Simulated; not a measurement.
# What strain does to AlAs (F-43m)

A 2-atom cell of AlAs started from a crystallographic database, relaxed with r2SCAN in a PAW code. The symmetry is F-43m (No. 216, cubic); conventional cell a = 5.678 Å, 22.88 Å³ an atom. Al is surrounded by 4 As at 2.46 Å; As is surrounded by 4 Al at 2.46 Å.

The axes x, y and z are those of this cell:
```xyz
2
Lattice="0.0000 2.8389 2.8389 2.8389 0.0000 2.8389 2.8389 2.8389 0.0000" Properties=species:S:1:pos:R:3 pbc="T T T"
Al    0.0000    0.0000    0.0000
As    1.4195    1.4195    1.4195
```

Unstrained: With PBE the valence top lies at Γ and the conduction bottom at X, 1.460 eV higher; the smallest vertical gap, at Γ, is 1.983 eV. The r2SCAN gap is indirect, 1.815 eV (Γ to X), below the direct gap of 2.631 eV at Γ. HSE06 gives an indirect gap of 2.093 eV, from Γ to X; the least direct gap is 2.875 eV at Γ. Meshes: PBE 8×8×8, r2SCAN 8×8×8, HSE06 6×6×6. Strains are changes of length per length, and xy shears are angles. After each strain the atoms were relaxed again with r2SCAN within the symmetry that the strain leaves, so tilts or polar shifts that break it weren't tested; points keep the names that they have in the unstrained zone. Calculated for a static, non-magnetic cell.

Changes of the least gap in eV (an overlap counts as a negative gap):
```json
{"strain": "isotropic -2.18 % on every length", "volume change (%)": "-6.4", "space group": "F-43m", "PBE": "-0.119", "r2SCAN": "-0.106", "HSE06": "-0.115", "G0W0@PBE (mesh)": "-0.08", "energy rise, r2SCAN (meV/atom)": "24.9"}
{"strain": "uniaxial +3.83 % along y", "volume change (%)": "+3.8", "space group": "I-4m2", "PBE": "-0.059", "r2SCAN": "-0.075", "HSE06": "-0.070", "G0W0@PBE (mesh)": "-0.09", "energy rise, r2SCAN (meV/atom)": "12.0"}
{"strain": "uniaxial -2.69 % along z", "volume change (%)": "-2.7", "space group": "I-4m2", "PBE": "-0.220", "r2SCAN": "-0.226", "HSE06": "-0.228", "G0W0@PBE (mesh)": "-0.21", "energy rise, r2SCAN (meV/atom)": "6.1"}
{"strain": "xy shear, engineering strain (angle) +2.73 %", "volume change (%)": "0.0", "space group": "Imm2", "PBE": "-0.156", "r2SCAN": "-0.165", "HSE06": "-0.162", "G0W0@PBE (mesh)": "-0.16", "energy rise, r2SCAN (meV/atom)": "3.1"}
```
Unstrained, G0W0@PBE with 190 empty bands, a screening cutoff of 150 eV and a 4×4×4 mesh gives 2.08 eV on its mesh; the band count follows the volume. The G0W0 figures hold for the stated bands, cutoff and mesh and aren't extrapolated.

Isotropic -2.18 % on every length. HSE06: the gap goes from 2.093 to 1.978 eV (-0.115 eV). Stress change with r2SCAN, compression positive: xx +5.77, yy +5.77, zz +5.77 GPa. For HSE06, dE_g/d ln V = 1.7 eV over this step.

Uniaxial +3.83 % along y, other directions held. HSE06: the gap goes from 2.093 to 2.023 eV (-0.070 eV); with r2SCAN the top three valence levels at Γ, degenerate before, become 2+1 from the top over 201 meV. Stress change with r2SCAN, compression positive: xx -1.83, yy -4.33, zz -1.83 GPa.

Uniaxial -2.69 % along z, other directions held. HSE06: the gap goes from 2.093 to 1.865 eV (-0.228 eV); with r2SCAN the top three valence levels at Γ, degenerate before, become 1+2 from the top over 135 meV. Stress change with r2SCAN, compression positive: xx +1.65, yy +1.65, zz +3.21 GPa.

Xy shear, engineering strain (angle) +2.73 %. HSE06: the gap goes from 2.093 to 1.931 eV (-0.162 eV); with r2SCAN the top three valence levels at Γ, degenerate before, become 1+1+1 from the top over 230 meV. Stress change with r2SCAN, compression positive: xx +0.03, yy +0.03, zz -0.01, xy -1.59 GPa.

Spin-orbit coupling is left out.

The meshes of the hybrids are coarse, so their gaps aren't converged to the digits shown.

The splittings at Γ are without spin-orbit coupling, which regroups them where it is of like size or larger.

Run times: 20 timed runs behind this (inputs of 2 atoms) took 0.82 to 45 s of wall time each (median 9.3 s), on 4 threads of Arm Neoverse V1. Of these: PBE single point (5 runs), 0.82 to 1.9 s each; r2SCAN single point (5 runs), 1.9 to 4.5 s each; HSE06 single point (5 runs), 29 to 37 s each. Launch command: `dft run input.yaml --threads 4 --pin off --max-ram 5529MiB --backend cpu --events-out ev --progress --plain --runs-dir out`. This isn't a like-for-like benchmark. The hosts were shared, and the program was a development build.
